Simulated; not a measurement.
Input of a run:

The input input.yaml:

```yaml
crystal:
  lattice:
    - [3.184, 0.0, 0.0]
    - [0.0, 3.184, 0.0]
    - [0.0, 0.0, 3.184]
  atoms:
    - { symbol: Ru, position: [0.5, 0.5, 0.5] }
    - { symbol: Nb, position: [0.0, 0.0, 0.0] }
hamiltonian:
  xc: pbe
  pseudopotentials: { kind: paw }
kpoints:
  mp_grid: { grid: [8, 8, 8] }
  band_path:
    path:
      - [[0.0, 0.0, 0.0], [0.0, 0.5, 0.0], [0.5, 0.5, 0.0], [0.0, 0.0, 0.0], [0.5, 0.5, 0.5], [0.0, 0.5, 0.0]]
      - [[0.5, 0.5, 0.0], [0.5, 0.5, 0.5]]
    npoints: 14
scf:
  occupations: { method: fermi_dirac, width: 0.05 }
  n_extra_bands: 6
output:
  forces: true
  stress: true
  eigenvalues: true
  fatbands: false
```

Potentials or basis: built-in PAW.

Run with:

```sh
$ dft run input.yaml --threads 2 --pin off --max-ram 5632MiB --backend cpu --events-out ev --progress --plain --runs-dir out
```

What does it give for the pressure?

-2.1 GPa.

Estimate the band gap on the k mesh.

none (metal or under the smearing width).

Levels at the corners of the path, in eV from the Fermi level:
```
point  band 13  band 14  band 15  band 16  band 17  band 18
    Γ    -2.27    -2.27     0.81     0.81     3.34     3.34
    X    -2.19    -2.19    -1.28    -0.25    -0.25     0.99
    M    -0.25     0.09     1.04     1.04     1.31     3.17
    Γ    -2.27    -2.27     0.81     0.81     3.34     3.34
    R    -2.86    -2.86    -0.18    -0.18     3.31     3.31
    X    -2.19    -2.19    -1.28    -0.25    -0.25     0.99
    M    -0.25     0.09     1.04     1.04     1.31     3.17
    R    -2.86    -2.86    -0.18    -0.18     3.31     3.31
```

Timing: the PBE band structure behind this (2 atoms in its input) took 1.6 s of wall time on 2 threads of Arm Neoverse V1, with a peak memory of 0.3 GiB. The host was shared, and the program was a development build.
